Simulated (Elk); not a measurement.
Crystal: Na2S.

```xyz
3
Lattice="0.0000 3.2735 3.2735 3.2735 0.0000 3.2735 3.2735 3.2735 0.0000" Properties=species:S:1:pos:R:3 pbc="T T T"
S     0.0000    0.0000    0.0000
Na    4.9102    4.9102    4.9102
Na    1.6367    1.6367    1.6367
```

Base run:

| Item | Value |
| --- | --- |
| Program | Elk 11.2.3 (patched build) |
| Functional | LDA |
| Potentials or basis | APW+lo |
| rgkmax | 8 |
| k mesh | 7 × 7 × 7 |
| Occupations | fermi-dirac, width 0.05 eV |
| Spin | no spin polarisation |

Its results: band gap on the k mesh 2.24 eV, direct.

Problem. The run is repeated on the same cell with these changes: functional from LDA to TB-mBJ. What comes out?

Solution. Band gap on the k mesh 4.77 eV, direct.

Caveats: this is a model potential without an energy functional, so only levels have meaning (some runs).

Not every run made on this cell is shown here.

Wall times with 3 atoms in the input: LDA band structure, 5.3 s; TB-mBJ band structure, 14 s. They ran on 8 threads of AMD EPYC 9R45 (Zen 5). The times give a sense of scale, and aren't a controlled comparison. The hosts were shared, so the times are rough.
